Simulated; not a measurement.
Crystal: TiSi2.

```
Ti Si
1.0
     1.76511   -6.75928    0.00000
     1.76511    6.75928    0.00000
     0.00000    0.00000    3.56517
Ti Si
2 4
Direct
  0.10312 0.89688 0.25000
  0.89688 0.10312 0.75000
  0.75031 0.24969 0.25000
  0.24969 0.75031 0.75000
  0.44175 0.55825 0.25000
  0.55825 0.44175 0.75000
```

The cell comes from a database or a generator and needn't be the stable form of this composition.

Base run:

| Property | Result |
| --- | --- |
| Program | unnamed code |
| Functional | PBEsol |
| Potentials or basis | all-electron LAPW, scalar-relativistic |
| Cutoff | 212 eV (chosen from the basis error) |
| Basis error allowed | 0.002 eV/atom |
| k mesh | 8 × 8 × 8 |
| Occupations | fermi-dirac, width 0.05 eV |
| Spin | no spin polarisation |

Its results: pressure -2.2 GPa; largest force 0.201 eV/Å.

Problem. The run is repeated on the same cell with these changes: functional from PBEsol to r2SCAN. What comes out?

Solution. Pressure -0.2 GPa; largest force 0.020 eV/Å.

Wall-clock times with 6 atoms in the input: PBEsol band structure, 29 s; r2SCAN band structure, 32 s. They ran on 4 threads of Arm Neoverse V1. This isn't a like-for-like benchmark. The hosts were shared, and the program was a development build.
